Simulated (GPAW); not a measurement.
Crystal: TiSi2.

```
Ti Si
1.0
     0.00000    4.11752    4.26290
     2.38951    0.00000    4.26290
     2.38951    4.11752    0.00000
Ti Si
2 4
Direct
  0.75000 0.75000 0.75000
  0.50000 0.50000 0.50000
  0.41257 0.08743 0.41257
  0.08743 0.41257 0.08743
  0.16257 0.83743 0.16257
  0.83743 0.16257 0.83743
```

The cell is a database's computed one.

```yaml
Program: GPAW 26.7.0
Task: relaxation of cell and atoms
Functional: RPBE
Potentials_or_basis: the program's PAW data sets (release 1.2.1) made for this functional
Cutoff: 600 eV
Basis: pw
k_mesh: 5 × 5 × 5
Occupations: fermi-dirac, width 0.05 eV
Spin: no spin polarisation
```

At the start: pressure 5.1 GPa; volume 13.98 Å³/atom.

Question: How do energy, volume and symmetry change on relaxing?

Answer: Over 8 steps the energy falls by 9.2 meV/atom and the volume is 14.46 Å³/atom (+3.4 %); space group Fddd (No. 70, to 0.05 Å).

Step by step:
```tsv
step	energy change (eV)	largest force (eV/Å)	pressure (GPa)	volume (Å³)
1	0.0000	0.0500	5.07	83.88
2	-0.0093	0.0480	4.55	84.15
3	-0.0537	0.0311	0.18	86.59
4	-0.0541	0.0280	-0.01	86.71
5	-0.0543	0.0232	-0.09	86.77
6	-0.0548	0.0099	-0.17	86.83
7	-0.0550	0.0010	-0.12	86.81
8	-0.0549	0.0047	-0.03	86.76
```

Final structure:
```
Ti Si
1.0
     0.00000    4.15539    4.32867
     2.41166    0.00000    4.32867
     2.41166    4.15539    0.00000
Ti Si
2 4
Direct
  0.75000 0.75000 0.75000
  0.50000 0.50000 0.50000
  0.41083 0.08917 0.41083
  0.08917 0.41083 0.08917
  0.16083 0.83917 0.16083
  0.83917 0.16083 0.83917
```

Caveat: the real-space grid changes only in steps as the cell moves.

Run time: the RPBE cell relaxation behind this (6 atoms in its input) needed 13 min on one thread of Arm Neoverse V1. The host was shared with other jobs.
